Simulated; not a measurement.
# NbGa3: the cost of one run

Program: an electronic-structure code. Level of theory: DFT PBE, scalar-relativistic, plane waves, PAW. These are calculated values, not measurements.

6 further runs of the same task are left out: 6 set aside as unsound or not needed.

## Step 1: The system as given

The structure is tetragonal, space group I4/mmm (No. 139). Conventional cell: a = 3.793 Å, b = 3.793 Å, c = 8.705 Å, α = 90.00°, β = 90.00°, γ = 90.00°. Around Nb (site symmetry 4/mmm) lie 12 Ga at 2.68 to 2.89 Å. Ga (site symmetry 4/mmm) has 4 Nb at 2.68 Å and 8 Ga at 2.89 Å in its first shell of neighbours. Ga (site symmetry -4m2) has 8 Ga at 2.68 to 2.89 Å and 4 Nb at 2.89 Å in its first shell of neighbours.

Structure file:

```cif
data_structure
_symmetry_space_group_name_H-M 'I4/mmm'
_symmetry_Int_Tables_number 139
_cell_length_a 3.7930
_cell_length_b 3.7930
_cell_length_c 8.7049
_cell_angle_alpha 90.000
_cell_angle_beta 90.000
_cell_angle_gamma 90.000
_cell_volume 125.24
loop_
_atom_site_label
_atom_site_type_symbol
_atom_site_symmetry_multiplicity
_atom_site_Wyckoff_symbol
_atom_site_fract_x
_atom_site_fract_y
_atom_site_fract_z
_atom_site_occupancy
Nb1 Nb 2 a 0.00000 0.00000 0.00000 1
Ga1 Ga 2 b 0.50000 0.50000 0.00000 1
Ga2 Ga 4 d 0.00000 0.50000 0.25000 1
```

The cell is the measured one, not relaxed. At PBE, an earlier run found 3.62 GPa for this cell of 15.655 Å³/atom (12×12×12 mesh), a metal on this mesh. The cell is compressed at this level.

## Step 2: Bands on a fine mesh, Fermi surface

The input, input.yaml:

```yaml
crystal:
  lattice:
    - [-1.8964995868, 1.8964995868, 4.3524490517]
    - [1.8964995868, -1.8964995868, 4.3524490517]
    - [1.8964995868, 1.8964995868, -4.3524490517]
  atoms:
    - { symbol: Nb, position: [0.0, 0.0, 0.0] }
    - { symbol: Ga, position: [0.5, 0.5, 0.0] }
    - { symbol: Ga, position: [0.75, 0.25, 0.5] }
    - { symbol: Ga, position: [0.25, 0.75, 0.5] }
basis:
  ecutwfc: 420
  ecutrho_ratio: 4
kpoints:
  mp_grid: { grid: [12, 12, 12] }
hamiltonian:
  xc: pbe
scf:
  occupations: { method: gaussian, width: 0.05 }
output:
  forces: true
  stress: true
  eigenvalues: true
  eigenstates:
    nscf_kmesh: { grid: [16, 16, 16] }
    de_dk: true
    e_range: [-2.5, 2.5]
  write_density: true
  write_potential: true
  elf: true
  volumetric_format: npy
```

Command:

```bash
$ dft run input.yaml --threads 4 --pin off --max-ram 9216MiB --backend cpu --events-out ev --progress --plain --runs-dir out
```

**Question.** How long does this run take on 4 threads of AMD EPYC 9R45 (Zen 5), shared host, and how much memory does it need?

About 3.7 s, with a peak of 0.81 GiB.
